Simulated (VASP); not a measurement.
Runs of VASP 6.6.1 on CsH. It takes space group Pm-3m (No. 221, cubic). The conventional cell has a = 3.818 Å, b = 3.818 Å, c = 3.818 Å, α = 90.00°, β = 90.00°, γ = 90.00°. Cs (site symmetry m-3m) is surrounded by 8 H at 3.31 Å. Around H (site symmetry m-3m) lie 8 Cs at 3.31 Å. The cell comes from a database or a generator and needn't be the stable form of this composition.

```csv
task,level,potentials or basis,cell,gap on the mesh (eV),pressure (GPa)
single point,LDA,"VASP PAW LDA potentials, release 64 (Cs_sv, H)",as given,2.27,-1.9
single point,r2SCAN,"VASP PAW PBE potentials, release 64 (Cs_sv, H)",as given,3.15,0.0
electric field gradients,PBEsol,"VASP PAW PBE potentials, release 64 (Cs_sv, H)",as given,(a),-0.9
single point,LDA,"VASP PAW LDA potentials, release 64 (Cs_sv, H)","functional lda, volume scaled by 1.04",2.19,(b)
```

Alike in all rows: no spin polarisation; k mesh 8 × 8 × 8; cutoff (eV) 520; smearing fermi-dirac 0.01 eV.

Q: Estimate the missing entries.

A: (a) 2.42; (b) -2.2.

Caveats: spin-orbit coupling is left out, which moves the levels of the heavy elements; the PAW data sets were made with another functional, which shifts forces and pressure a little (some runs).

A k mesh can miss the band edges, and the runs leave out spin-orbit coupling on Cs.

Cost: 4 timed runs behind this (inputs of 2 atoms) took 11 to 43 s of wall time each, on one MPI rank of Intel Xeon Platinum 8488C (Sapphire Rapids). Among them: LDA single point (2 runs), 11 to 17 s each; r2SCAN single point, 43 s. Launch command: `mpirun -np 1 vasp_std > vasp.out`. The times give a sense of scale, and aren't a controlled comparison. The hosts were shared with other jobs.
